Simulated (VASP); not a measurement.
# ZrBr (P-3m1) in VASP: further runs, part 2 of 2

VASP 6.6.1. Earlier steps stand in the parts before.

## Step 4: Single point, PBEsol

File INCAR:

```
SYSTEM = ZrBr
  ADDGRID = .FALSE.
  ALGO = Normal
  EDIFF = 1E-6
  ENCUT = 350
  GGA = PS
  ISIF = 2
  ISMEAR = 0
  LASPH = .TRUE.
  LCHARG = .FALSE.
  LREAL = .FALSE.
  LWAVE = .FALSE.
  NELM = 100
  PREC = Accurate
  SIGMA = 0.05
```

File KPOINTS:

```
k-points
0
G
  5 5 2
  0 0 0
```

File POSCAR:

```
ZrBr
1.0
    3.4543871541      0.0000000000      0.0000000000
   -1.7271935771      2.9915870300      0.0000000000
    0.0000000000      0.0000000000      9.9888638300
Zr Br
2 2
Direct
    0.3333333333      0.6666666667      0.3765173000
    0.6666666667      0.3333333333      0.6234827000
    0.3333333333      0.6666666667      0.8174185100
    0.6666666667      0.3333333333      0.1825814900
```

Potentials or basis: VASP PAW PBE potentials, release 64 (Zr_sv, Br).

Command:

```
> cat potpaw_PBE.64/Zr_sv/POTCAR potpaw_PBE.64/Br/POTCAR > POTCAR
> mpirun -np 1 vasp_std > vasp.out
```

OUTCAR:

```text
SYSTEM = ZrBr
   EDIFF = 1E-6
   ENCUT = 350
   GGA = PS
   ISIF = 2
   ISMEAR = 0
   LASPH = .TRUE.
   LREAL = .FALSE.
   NELM = 100
   PREC = Accurate

 Found     10 irreducible k-points:

 Following reciprocal coordinates:
            Coordinates               Weight
  0.000000  0.000000  0.000000      1.000000
  0.200000  0.000000  0.000000      6.000000
  0.400000  0.000000  0.000000      6.000000
  0.200000  0.200000  0.000000      6.000000
[... 236 lines left out ...]

  FORCE on cell =-STRESS in cart. coord.  units (eV):
  Direction    XX          YY          ZZ          XY          YZ          ZX
  --------------------------------------------------------------------------------------
  -------------------------------------------------------------------------------------
  Total       -1.9189834     -1.9189834     -2.0898861      0.0000000      0.0000000     -0.0000000
  in kB      -29.7846888    -29.7846888    -32.4372815      0.0000000      0.0000000     -0.0000000
  external PRESSURE =     -30.6688864 kB  Pullay stress =       0.0000000 kB

 VOLUME and BASIS-vectors are now :
 -----------------------------------------------------------------------------
  energy-cutoff  :      350.00
  volume of cell :      103.23
      direct lattice vectors                 reciprocal lattice vectors
     3.454387154  0.000000000  0.000000000     0.289486950  0.167135368  0.000000000
    -1.727193577  2.991587030  0.000000000     0.000000000  0.334270737  0.000000000
     0.000000000  0.000000000  9.988863830     0.000000000  0.000000000  0.100111486

 POSITION                                       TOTAL-FORCE (eV/Angst)
 -----------------------------------------------------------------------------------
     -0.00000      1.99439      3.76098         0.000000     -0.000000      0.044526
      1.72719      0.99720      6.22788        -0.000000      0.000000     -0.044526
     -0.00000      1.99439      8.16508        -0.000000      0.000000     -0.270144
      1.72719      0.99720      1.82378         0.000000     -0.000000      0.270144
 -----------------------------------------------------------------------------------
    total drift:                                0.000000     -0.000000     -0.000000

  FREE ENERGIE OF THE ION-ELECTRON SYSTEM (eV)
  ---------------------------------------------------
  free  energy   TOTEN  =       -25.7479799521 eV

  energy  without entropy=      -25.7432511411  energy(sigma->0) =      -25.74561555
```

OSZICAR:

```text
N       E                     dE             d eps       ncg     rms          rms(c)
DAV:   1     0.271161074727E+03    0.27116E+03   -0.16259E+04   476   0.115E+03
DAV:   2    -0.181592186511E+01   -0.27298E+03   -0.26938E+03   544   0.338E+02
DAV:   3    -0.260440706473E+02   -0.24228E+02   -0.24118E+02   817   0.780E+01
DAV:   4    -0.272096797357E+02   -0.11656E+01   -0.11639E+01   616   0.161E+01
DAV:   5    -0.272422674090E+02   -0.32588E-01   -0.32570E-01   681   0.246E+00    0.163E+01
DAV:   6    -0.260234927202E+02    0.12188E+01   -0.23869E+00   489   0.937E+00    0.664E+00
DAV:   7    -0.257539063707E+02    0.26959E+00   -0.13051E+00   557   0.594E+00    0.124E+00
DAV:   8    -0.257482574243E+02    0.56489E-02   -0.85766E-02   648   0.214E+00    0.448E-01
DAV:   9    -0.257477369690E+02    0.52046E-03   -0.65344E-03   574   0.556E-01    0.160E-01
DAV:  10    -0.257478878642E+02   -0.15090E-03   -0.73024E-04   672   0.166E-01    0.417E-02
DAV:  11    -0.257479317387E+02   -0.43875E-04   -0.72765E-05   570   0.560E-02    0.189E-02
DAV:  12    -0.257479687508E+02   -0.37012E-04   -0.45513E-05   594   0.420E-02    0.747E-03
DAV:  13    -0.257479786245E+02   -0.98736E-05   -0.15297E-05   457   0.202E-02    0.548E-03
DAV:  14    -0.257479796775E+02   -0.10530E-05   -0.20821E-06   485   0.694E-03    0.953E-04
DAV:  15    -0.257479799521E+02   -0.27462E-06   -0.12261E-07   307   0.233E-03
   1 F= -.25747980E+02 E0= -.25745616E+02  d E =-.472881E-02
```

Run time: 16 s. Hardware: 1 thread of AMD EPYC 9R14 (Zen 4), shared host; peak memory 0.15 GiB.

These settings aren't checked as converged: the numbers below hold their error.

Results:

```yaml
Free_energy: -25.7480 eV
Pressure: -3.1 GPa
Largest_force: 0.270 eV/Å
Band_gap_on_the_k_mesh: none (metal or under the smearing width)
```

Caveat: the k mesh is coarse (spacing up to 0.42 Å⁻¹), so the values aren't converged; the PAW data sets were made with another functional, which shifts forces and pressure a little; this functional lacks dispersion, which binds the layers, so the pressure and a relaxed spacing across them are unreliable.

## Step 5: Single point, PBEsol

INCAR: that of step 4 with these lines changed.

```diff
@@ -4,3 +4,3 @@
   EDIFF = 1E-6
-  ENCUT = 350
+  ENCUT = 500
   GGA = PS
```

File KPOINTS:

```
k-points
0
G
  4 4 2
  0 0 0
```

POSCAR is that of step 4.

Potentials or basis: VASP PAW PBE potentials, release 64 (Zr_sv, Br).

Command:

```
> cat potpaw_PBE.64/Zr_sv/POTCAR potpaw_PBE.64/Br/POTCAR > POTCAR
> mpirun -np 1 vasp_std > vasp.out
```

OUTCAR:

```text
SYSTEM = ZrBr
   EDIFF = 1E-6
   ENCUT = 500
   GGA = PS
   ISIF = 2
   ISMEAR = 0
   LASPH = .TRUE.
   LREAL = .FALSE.
   NELM = 100
   PREC = Accurate

 Found      8 irreducible k-points:

 Following reciprocal coordinates:
            Coordinates               Weight
  0.000000  0.000000  0.000000      1.000000
  0.250000  0.000000  0.000000      6.000000
  0.500000  0.000000  0.000000      3.000000
  0.250000  0.250000  0.000000      6.000000
  0.000000  0.000000  0.500000      1.000000
  0.250000  0.000000  0.500000      6.000000
   k-points           NKPTS =      8   k-points in BZ     NKDIM =      8   number of bands    NBANDS=     23
   number of dos      NEDOS =    301   number of ions     NIONS =      4
   total plane-waves  NPLWV =  62720
   dimension x,y,z NGX =    28 NGY =   28 NGZ =   80
   dimension x,y,z NGXF=    56 NGYF=   56 NGZF=  160
   ions per type =               2   2
   NGX,Y,Z   is equivalent  to a cutoff of  13.48, 13.48, 13.31 a.u.
   NGXF,Y,Z  is equivalent  to a cutoff of  26.95, 26.95, 26.63 a.u.
 SYSTEM =  ZrBr
   PREC   = accura    normal or accurate (medium, high low for compatibility)
   ISTART =      0    job   : 0-new  1-cont  2-samecut
   ICHARG =      2    charge: 1-file 2-atom 10-const
[... 55 lines left out ...]

 E-fermi :   5.8496     XC(G=0):  -9.8569

 val. band max:        5.5716796059   @ k =   0.2500   0.0000   0.5000
 cond. band min:       5.8735492514   @ k =   0.2500   0.0000   0.5000
 fundamental gap:      0.3018696455
 Fermi energy:         5.8495958211

 k-point     1 :       0.0000    0.0000    0.0000
  band No.  band energies     occupation
      1     -43.2611      2.00000
      2     -43.1866      2.00000
      3     -21.5708      2.00000
      4     -21.1362      2.00000
      5     -21.1156      2.00000
      6     -21.1156      2.00000
[... 145 lines left out ...]
     22       7.6894      0.00000
     23       7.8556      0.00000

 [... further k-points ...]

------------------------ aborting loop because EDIFF is reached ----------------------------------------

  FORCE on cell =-STRESS in cart. coord.  units (eV):
  Direction    XX          YY          ZZ          XY          YZ          ZX
  --------------------------------------------------------------------------------------
  -------------------------------------------------------------------------------------
  Total       -1.5072544     -1.5072544     -2.0049109      0.0000000      0.0000000     -0.0000000
  in kB      -23.3942102    -23.3942102    -31.1183756      0.0000000      0.0000000     -0.0000000
  external PRESSURE =     -25.9689320 kB  Pullay stress =       0.0000000 kB

 VOLUME and BASIS-vectors are now :
 -----------------------------------------------------------------------------
  energy-cutoff  :      500.00
  volume of cell :      103.23
      direct lattice vectors                 reciprocal lattice vectors
     3.454387154  0.000000000  0.000000000     0.289486950  0.167135368  0.000000000
    -1.727193577  2.991587030  0.000000000     0.000000000  0.334270737  0.000000000
     0.000000000  0.000000000  9.988863830     0.000000000  0.000000000  0.100111486

 POSITION                                       TOTAL-FORCE (eV/Angst)
 -----------------------------------------------------------------------------------
     -0.00000      1.99439      3.76098         0.000000     -0.000000      0.008989
      1.72719      0.99720      6.22788        -0.000000      0.000000     -0.008989
     -0.00000      1.99439      8.16508        -0.000000      0.000000     -0.302536
      1.72719      0.99720      1.82378        -0.000000     -0.000000      0.302536
 -----------------------------------------------------------------------------------
    total drift:                                0.000000      0.000000      0.000000

  FREE ENERGIE OF THE ION-ELECTRON SYSTEM (eV)
  ---------------------------------------------------
  free  energy   TOTEN  =       -25.7228280071 eV

  energy  without entropy=      -25.7165732515  energy(sigma->0) =      -25.71970063
```

It took 22 s on 1 thread of AMD EPYC 9R14 (Zen 4), shared host; peak memory 0.2 GiB.

These settings aren't checked as converged: the numbers below hold their error.

Results:

| Item | Value |
| --- | --- |
| Free energy | -25.7228 eV |
| Pressure | -2.6 GPa |
| Largest force | 0.303 eV/Å |
| Band gap on the k mesh | none (metal or under the smearing width) |

Caveat: the k mesh is coarse (spacing up to 0.53 Å⁻¹), so the values aren't converged; the PAW data sets were made with another functional, which shifts forces and pressure a little; this functional lacks dispersion, which binds the layers, so the pressure and a relaxed spacing across them are unreliable.

## Step 6: Single point, PBEsol

INCAR: that of step 5 with these lines changed.

```diff
@@ -4,3 +4,3 @@
   EDIFF = 1E-6
-  ENCUT = 500
+  ENCUT = 400
   GGA = PS
```

File KPOINTS:

```
k-points
0
G
  5 5 2
  0 0 0
```

POSCAR is that of step 5.

Potentials or basis: VASP PAW PBE potentials, release 64 (Zr_sv, Br).

Command:

```
> cat potpaw_PBE.64/Zr_sv/POTCAR potpaw_PBE.64/Br/POTCAR > POTCAR
> mpirun -np 1 vasp_std > vasp.out
```

Wall time 20 s (1 thread of AMD EPYC 9R14 (Zen 4), shared host); peak memory 0.16 GiB.

The run converged, but some of its settings lie outside the range that counts as converged, so its numbers aren't taken as properties of the crystal.

Results:

| Property | Result |
| --- | --- |
| Free energy | -25.7521 eV |
| Pressure | -2.9 GPa |
| Largest force | 0.272 eV/Å |
| Band gap on the k mesh | none (metal or under the smearing width) |

Caveat: the k mesh is coarse (spacing up to 0.42 Å⁻¹), so the values aren't converged; the PAW data sets were made with another functional, which shifts forces and pressure a little; this functional lacks dispersion, which binds the layers, so the pressure and a relaxed spacing across them are unreliable.
